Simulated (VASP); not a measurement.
The system is BaFeO3.

```
Ba Fe O
1.0
     4.02000    0.00000    0.00000
     0.00000    4.02000    0.00000
     0.00000    0.00000    4.02000
Ba Fe O
1 1 3
Cartesian
  0.0000 0.0000 0.0000
  2.0100 2.0100 2.0100
  2.0100 0.0000 2.0100
  0.0000 2.0100 2.0100
  2.0100 2.0100 0.0000
```

* Program: VASP 6.6.1
* Task: relaxation of cell and atoms
* Functional: r2SCAN
* Potentials or basis: VASP PAW PBE potentials, release 64 (Ba_sv, Fe, O)
* Cutoff: 600 eV
* k mesh: 5 × 5 × 5
* Occupations: gaussian, width 0.05 eV
* Spin: collinear spin, ferromagnetic start
* Starting moments: [0.0, 3.0, 0.0, 0.0, 0.0] μB

At the start: pressure -6.9 GPa; volume 12.99 Å³/atom.

Question: How do energy, volume and symmetry change on relaxing?

Answer: Over 3 steps the energy falls by 14.0 meV/atom and the volume is 12.37 Å³/atom (-4.8 %); space group Pm-3m (No. 221, to 0.05 Å); moment 4.00 μB per cell.

Step by step:
| step | energy change (eV) | largest force (eV/Å) | pressure (GPa) | volume (Å³) |
| --- | --- | --- | --- | --- |
| 1 | 0.0000 | 0.0000 | -6.87 | 64.96 |
| 2 | -0.0377 | 0.0000 | 5.39 | 59.87 |
| 3 | -0.0702 | 0.0000 | -0.04 | 61.85 |

Final structure:
```
Ba Fe O
1.0
     3.95464    0.00000    0.00000
     0.00000    3.95464    0.00000
     0.00000    0.00000    3.95464
Ba Fe O
1 1 3
Direct
  0.00000 0.00000 0.00000
  0.50000 0.50000 0.50000
  0.50000 0.00000 0.50000
  0.00000 0.50000 0.50000
  0.50000 0.50000 0.00000
```

Caveat: the PAW data sets were made with another functional, which shifts forces and pressure a little; a cell with one magnetic atom can't hold antiferromagnetic order, which such compounds often take.

The r2SCAN cell relaxation behind this (5 atoms in its input) took 6.1 min of wall time on one MPI rank of AMD EPYC 7R43 (Zen 3). The command was `mpirun -np 1 vasp_std > vasp.out`. The host was shared with other jobs.
